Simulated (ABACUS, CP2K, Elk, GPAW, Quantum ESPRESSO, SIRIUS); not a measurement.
HgTe: bulk modulus by level of theory

Symmetry: F-43m, No. 216, cubic system. The conventional cell has a = 6.429 Å, b = 6.429 Å, c = 6.429 Å, α = 90.00°, β = 90.00°, γ = 90.00°. Around Hg (site symmetry -43m) lie 4 Te at 2.78 Å. Te (site symmetry -43m) has 4 Hg at 2.78 Å as nearest neighbours.

| rung | level | program and potentials | cutoff (eV) | k mesh | smearing | core time | chip | bulk modulus (GPa) | notes |
| --- | --- | --- | --- | --- | --- | --- | --- | --- | --- |
| LDA | LDA | GPAW, PAW data sets generated for this functional | 600 | 6 × 6 × 6 | fermi-dirac 0.05 | - | AMD EPYC 9R45 Zen 5 | 47.2 | - |
| LDA | LDA | GPAW, the program's PAW data sets (release 1.2.1) made for this functional, other valence | 600 | 6 × 6 × 6 | fermi-dirac 0.05 | - | Intel Xeon 6975P-C Granite Rapids | 47.5 | - |
| GGA + dispersion | revPBE+D3(zero damping) | GPAW, the program's PAW data sets (release 1.2.1) made for this functional | 600 | 6 × 6 × 6 | fermi-dirac 0.05 | - | Intel Xeon Platinum 8488C Sapphire Rapids | 37.6 | - |
| GGA + dispersion | RPBE+D4 | GPAW, the program's PAW data sets (release 1.2.1) made for this functional | 600 | 6 × 6 × 6 | fermi-dirac 0.05 | - | Arm Neoverse V2 | 38.1 | - |
| GGA | WC | GPAW, PAW data sets generated for this functional | 600 | 6 × 6 × 6 | fermi-dirac 0.05 | - | Intel Xeon Platinum 8488C Sapphire Rapids | 41.9 | - |
| GGA + dispersion | PBEsol+D3(zero damping) | GPAW, PAW data sets generated for this functional | 600 | 6 × 6 × 6 | fermi-dirac 0.05 | - | Intel Xeon Platinum 8488C Sapphire Rapids | 46.4 | - |
| GGA + dispersion | PBE+D4 | GPAW, GPAW PAW data sets (gpaw-data 1.2.1) | 600 | 6 × 6 × 6 | fermi-dirac 0.05 | - | Intel Xeon Platinum 8488C Sapphire Rapids | 40.2 | - |
| LDA | LDA | CP2K, GTH_POTENTIALS Hg GTH-PADE-q12, Te GTH-PADE-q6; TZVP-MOLOPT-PBE-GTH basis | - | 7 × 7 × 7 | fermi-dirac 0.05 | - | Arm Neoverse V2 | 46.7 | atomic basis |
| GGA + dispersion | BP86+D4 | GPAW, PAW data sets generated for this functional | 600 | 6 × 6 × 6 | fermi-dirac 0.05 | - | Arm Neoverse V1 | 44.9 | - |
| GGA | PBEsol | GPAW, PAW data sets generated for this functional | 600 | 7 × 7 × 7 | fermi-dirac 0.05 | - | Arm Neoverse V1 | 42.1 | - |
| GGA + dispersion | OLYP+D3(BJ) | GPAW, PAW data sets generated for this functional | 600 | 6 × 6 × 6 | fermi-dirac 0.05 | - | Arm Neoverse V1 | 41.8 | - |
| GGA + dispersion | OLYP+D4 | Quantum ESPRESSO, PseudoDojo 0.4.1 SR PBE standard | 1088 | 7 × 7 × 7 | fermi-dirac 0.05 | 4.9 min | Arm Neoverse V2 | 38.7 | potentials made for PBE |
| GGA | PBEsol | ABACUS, PseudoDojo NC SR 0.4.1 PBEsol standard, plane waves | 1129 | 7 × 7 × 7 | fermi-dirac 0.05 | - | Intel Xeon Platinum 8559C Emerald Rapids | 42.2 | - |
| GGA | PBEsol | SIRIUS, all-electron FP-LAPW, apw+lo standard | - | 7 × 7 × 7 | fermi-dirac 0.05 | - | Intel Xeon Platinum 8375C Ice Lake | 42.5 | - |
| GGA | PBEsol | Elk, all-electron APW+lo, large basis | - | 7 × 7 × 7 | fermi-dirac 0.05 | - | Intel Xeon Skylake/Cascade Lake | 42.0 | - |

Times are single runs on shared hosts, so they are rough; meshes, cutoffs and the tasks' sizes weigh on the time. Task: equation of state. All rows: no spin polarisation. Smearing widths are in eV. The cell comes from a database and isn't always the measured one. For a metal such meshes aren't converged. Meshes differ between rows, which moves values too. Meshes are those of the run's cell of 2 atoms unless a note names another. Runs on faulty files, with rough fits or with known faults for this quantity aren't shown. No row holds spin-orbit coupling.

By rung: LDA 47.2 to 47.5; GGA + dispersion 37.6 to 46.4; GGA 41.9 to 42.5; LDA in atomic bases 46.7 (GPa).

Quantum ESPRESSO was version 7.5.
